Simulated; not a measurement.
## CrF3, settings compared

input.yaml:

```yaml
crystal:
  lattice:
    - [2.35049021, 1.35705706, 4.38959738]
    - [-2.35049021, 1.35705706, 4.38959738]
    - [0.0, -2.71411412, 4.38959738]
  atoms:
    - { symbol: Cr, position: [0.0, 0.0, 0.0], spin: 2.4 }
    - { symbol: Cr, position: [0.5, 0.5, 0.5], spin: -2.4 }
    - { symbol: F, position: [0.9014, 0.5986, 0.25] }
    - { symbol: F, position: [0.25, 0.9014, 0.5986] }
    - { symbol: F, position: [0.5986, 0.25, 0.9014] }
    - { symbol: F, position: [0.0986, 0.4014, 0.75] }
    - { symbol: F, position: [0.75, 0.0986, 0.4014] }
    - { symbol: F, position: [0.4014, 0.75, 0.0986] }
kpoints:
  mp_grid: { grid: [5, 5, 5], shift: [0, 0, 0] }
magnetization:
  spin_polarized: true
scf:
  occupations: { method: fermi_dirac }
hamiltonian:
  pseudopotentials: { kind: paw }
  xc: r2scan
  hubbard:
    projectors: all-electron-ortho-atomic
    sites: [{ species: Cr, l: d, u_eff: 1.4 }]
basis:
  ecutwfc: 500
output:
  forces: true
  stress: true
  eigenvalues: true
```

Run with:

```bash
dft run input.yaml --threads 1 --pin off --max-ram 2560MiB --backend cpu --events-out ev --progress --plain --runs-dir out
```

Origin of the cell: a database entry, scaled a little.

The smearing width isn't typed, so it takes its default of 0.1 eV.

Output of this run (shortened):

```
Warning: crystal.lattice misses the space group found at crystal.symmetry.tolerance 1.0e-5 in a digit that the deck types, which is why this is a warning: making the lattice exact moves one o […]
Cr: projections on atomic orbitals take those of the free atom [Ne] 3s2 3p6 3d5 4s1, of charge +0.00 (hamiltonian.pseudopotentials.projection_atoms); the dataset's partial waves leave at most […]
F: projections on atomic orbitals take those of the free atom [He] 2s2 2p5, of charge +0.00 (hamiltonian.pseudopotentials.projection_atoms); the dataset's partial waves leave at most 1.6e-8 o […]
Pseudopotentials: kind: paw
Pseudopotential: Cr, paw, valence charge 14, recommended cutoff 500 eV (meta_gga), Cr.paw
Pseudopotential: F, paw, valence charge 7, recommended cutoff 500 eV (meta_gga), F.paw
Functional definition: r2SCAN
  exchange = r2scan_x(k0 = k0, k1 = k1, a1 = a1)
  correlation = r2scan_c
Crystal: 8 atoms, lattice volume = 84.010 Å³
Basis set: ecut = 500 eV, 2147 PW (Γ), exchange–correlation on 160×160×160 points (64 copies of the dense FFT grid, shifted against one another)
[… 13 lines left out …]
Starting moments: Σ|m| = 4.8 μB on 2 of 8 sites
Starting magnetic order: altermagnet, g-wave, bulk spin-momentum locking; spin-degenerate planes through Γ normal to [0 1 -1], [1 -1 0], [1 0 -1] of the run's lattice
Functional: x = r2scan, c = r2scan; τ floored in thin density (d = 2e-4 eV/Å³)
SCF iter   1: F=—  HF=-11627.817779 eV  Δρ=8.78e-2  dr2=1.85e1  dr2_τ=1.05e-1  dr2_m=1.13e0  M=0.000 μB ∫|m|=6.159 μB  defer=14
SCF iter   2: F=—  HF=-11626.679714 eV  Δρ=2.53e-2  dr2=7.10e-1  dr2_τ=6.84e-2  dr2_m=1.20e-1  M=0.000 μB ∫|m|=6.115 μB  defer=76  κ⁻¹=1.0e0(r=1)
SCF iter   3: F=—  HF=-11628.095022 eV  Δρ=1.66e-2  dr2=3.65e-1  dr2_τ=1.50e-2  dr2_m=1.11e-2  M=0.000 μB ∫|m|=6.066 μB  defer=154  κ⁻¹=3.4e-3(r=2)
SCF iter   4: F=—  HF=-11629.186533 eV  Δρ=5.14e-3  dr2=3.29e-2  dr2_τ=1.79e-3  dr2_m=5.93e-4  M=-0.000 μB ∫|m|=6.033 μB  defer=154
SCF iter   5: F=—  HF=-11629.500928 eV  Δρ=3.82e-3  dr2=2.37e-2  dr2_τ=7.25e-4  dr2_m=8.20e-4  M=-0.000 μB ∫|m|=6.012 μB  defer=154  κ⁻¹=1.0e0(r=1)
[… 4 lines left out …]
SCF iter  10: F=—  HF=-11629.831010 eV  Δρ=7.83e-5  dr2=1.16e-5  dr2_τ=2.87e-7  dr2_m=1.15e-6  M=-0.000 μB ∫|m|=5.935 μB  defer=154  κ⁻¹=6.6e-6(r=6)
SCF iter  11: F=—  HF=-11629.831015 eV  Δρ=3.46e-5  dr2=1.38e-6  dr2_τ=7.77e-8  dr2_m=3.12e-7  M=-0.000 μB ∫|m|=5.935 μB  defer=154  κ⁻¹=6.0e-6(r=7)
SCF iter  12: F=—  HF=-11629.831016 eV  Δρ=2.16e-5  dr2=3.03e-7  dr2_τ=2.52e-8  dr2_m=1.46e-7  M=-0.000 μB ∫|m|=5.935 μB  defer=154  κ⁻¹=5.2e-7(r=8)
SCF iter  13: F=—  HF=-11629.831017 eV  Δρ=1.53e-5  dr2=2.20e-7  dr2_τ=1.12e-8  dr2_m=6.66e-8  M=-0.000 μB ∫|m|=5.935 μB  κ⁻¹=6.1e-7(r=8)
SCF iter  14: F=-11629.831017 eV  HF=-11629.831017 eV  Δρ=5.43e-6  dr2=1.36e-8  dr2_τ=9.37e-10  dr2_m=8.67e-9  M=-0.000 μB ∫|m|=5.935 μB
SCF 1 converged in 14 iterations: F = -11629.831017 eV  dr2 = 1.36e-8
this state was not tested for a lower state beside it, because the mixer in use, unlike msr1, does not test its closes by its own steps (another_mixer; see scf.mixing.algorithm and scf.lower_state_search)
SCF converged after 14 iterations
Magnetization: -0.0000 μB (35.0000 up, 35.0000 down)
Absolute magnetization: 5.9372 μB (∫|ρ↑−ρ↓|, with the PAW one-centre terms)
Spin contamination: 2.9872 ħ² per cell (⟨S²⟩ above its minimum at these occupations)
Per-site moments (μB) at R_I (Å): [(2.364103, 0.777477), (-2.364103, 0.777477), (4.993e-10, 0.777477), (4.993e-10, 0.777477), (4.993e-10, 0.777477), (4.993e-10, 0.777477), (4.993e-10, 0.777477), (4.993e-10, 0.777477)]
Free energy (F): -11629.831017 eV
Harris-Foulkes:  -11629.831017 eV  (|F-HF|=7.38e-8)
Internal energy: -11629.831017 eV  (E = F + TS)
E sigma→0 (E₀):  -11629.831017 eV
Entropy (-TS):   -0.000000 eV (-0.000 meV/atom)
Fermi energy:    7.372750 eV
--- Per-component energies (eV) ---
  E_band       = -865.224127
  E_kinetic    = 1928.585618
  E_local      = -6971.013536  (includes V_loc(G=0)·N_el)
  E_nonlocal   = 598.982289
  E_hartree    = 2752.007321
  E_xc         = -747.586812
  E_vxc        = -1090.279681  (∫ρ·V_xc dr)
  E_hubbard    = 1.388120  (on-site DFT+U / exact-exchange correction)
  E_vhub       = -2.879962  (the Hubbard potential's part of the band-sum identity)
  E_paw        = -3625.010883  (= ΣΔE_a)
  E_vpaw       = -907.177010  (= ΣTr[D̂ρ^β])
  E_aug_tail   = 0.006895  (compensation charges beyond the density's cutoff)
  E_vtau       = 74.537142  (kinetic-family band-sum trace: ∫τ·v_τ [+ j·A + Jᵃ·Aᵃ] dr)
[… 10 lines left out …]
  atom   5  F     -0.095008    -0.164559    -0.000000
  atom   6  F     -0.190017    -0.000000     0.000000
  atom   7  F      0.095008    -0.164559     0.000000
  atom   8  F      0.095008     0.164559     0.000000
  max |Σ_I F_I| component: 2.78e-17 eV/Å
--- Stress (GPa, compression-positive) ---
        8.900971      -0.000000      -0.000000
        0.000000       8.900971       0.000000
       -0.000000       0.000000       9.064805
  P = ⅓ Tr σ = 8.9556 GPa (89.556 kbar)
Occupation matrices written to <dir>
```

The same input was run again with these changes:

1. `hamiltonian.hubbard` { projectors: all-electron-ortho-atomic, sites: [{ species: Cr, l: d, u_eff: 1.4 }] } → { sites: [{ species: Cr, l: d, u_eff: 5.0 }], double_counting: fll }
2. `hamiltonian.hubbard` { projectors: all-electron-ortho-atomic, sites: [{ species: Cr, l: d, u_eff: 1.4 }] } → { sites: [{ species: Cr, l: d, u_eff: 4.0 }], double_counting: fll }
3. `kpoints.mp_grid.grid` [5, 5, 5] → [3, 3, 3]
4. `scf.algorithm` default → density_mixing

| run | end | SCF iterations | P (GPa) | max force component (eV/Å) | moment (μB) | ΔE(σ→0) (meV/atom) |
| --- | --- | --- | --- | --- | --- | --- |
| base | converged | 14 | 8.96 | 0.190 | 0.00 | 0 |
| 1 | converged | 21 | 11.88 | 0.343 | 0.00 | – |
| 2 | converged | 16 | 11.06 | 0.301 | 0.00 | – |
| 3 | converged | 14 | 8.95 | 0.190 | 0.00 | 0.02 |
| 4 | converged | 14 | 8.96 | 0.190 | 0.00 | 0.00 |

Energies are compared only where functional, datasets, charge and starting cell are the same.

Caveats of the base run: one start, so the magnetic state may not be the lowest.

Time of the base run: 39 s of wall time on 1 CPU thread(s) of a shared host, from the program's own first density.
